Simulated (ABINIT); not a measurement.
**CaCl2 in ABINIT: tuning preconditioner**

Input of the first run (preconditioner diemac 1e+06, diemix 1); the others differ in this setting and in those tied to it:

The input run.abi:

```
pp_dirpath "./"
pseudos "Ca.GGA_PBE-JTH.xml, Cl.GGA_PBE-JTH.xml"

acell 6.40523845 6.40523845 4.18432545 Angstrom
rprim
     1.0000000000     0.0000000000     0.0000000000
     0.0000000000     1.0000000000     0.0000000000
     0.0000000000     0.0000000000     1.0000000000
ntypat 2
znucl 20 17
natom 6
typat 1 1 2 2 2 2
xred
     0.0000000000     0.0000000000     0.0000000000
     0.5000000000     0.5000000000     0.5000000000
     0.1967961300     0.8032038700     0.5000000000
     0.3032038700     0.3032038700     0.0000000000
     0.8032038700     0.1967961300     0.5000000000
     0.6967961300     0.6967961300     0.0000000000

ecut 680.284656 eV
pawecutdg 47.0
pawxcdev 0

kptopt 1
ngkpt 3 3 6
nshiftk 1
shiftk 0.0 0.0 0.0

ixc 11

nband 29
occopt 7
tsmear 0.05 eV

nstep 80
tolvrs 1.0e-9
diemac 1000000.0
diemix 1.0

iomode 3
prtwf 0
prtden 0
prteig 0
prtebands 0
enunit 2
```

Potentials or basis: JTH PAW PBE v2.0.

The run is started by

```sh
$ mpirun --bind-to none -np 4 abinit run.abi > log 2>&1
```

The cell comes from a database or a generator and needn't be the stable form of this composition.

Hardware: 4 MPI ranks on Arm Neoverse N1.

```
          preconditioner  energy less the last converged row (meV/atom)  SCF cycles  wall time (s)
  diemac 1e+06, diemix 1                                           0.00          11             43
diemac 1e+06, diemix 0.7                                           0.00          12             46
diemac 1e+06, diemix 0.4                                           0.00          16             58
   diemac 50, diemix 0.7                                           0.00          12             45
     diemac 12, diemix 1                                           0.00          11             43
   diemac 12, diemix 0.7                                           0.00          11             42
    diemac 4, diemix 0.7                                           0.00          10             39
    diemac 4, diemix 0.4                                           0.00          15             54
  diemac 1.5, diemix 0.5                                           0.00          11             42
```

Fastest here: diemac 4, diemix 0.7 (39 s), level within noise with diemac 1e+06, diemix 1, diemac 1e+06, diemix 0.7, diemac 50, diemix 0.7, diemac 12, diemix 1, diemac 12, diemix 0.7, diemac 1.5, diemix 0.5; slowest of those that converged: diemac 1e+06, diemix 0.4 (58 s). These are single runs, one after another on one machine, so differences under about a fifth mean little.
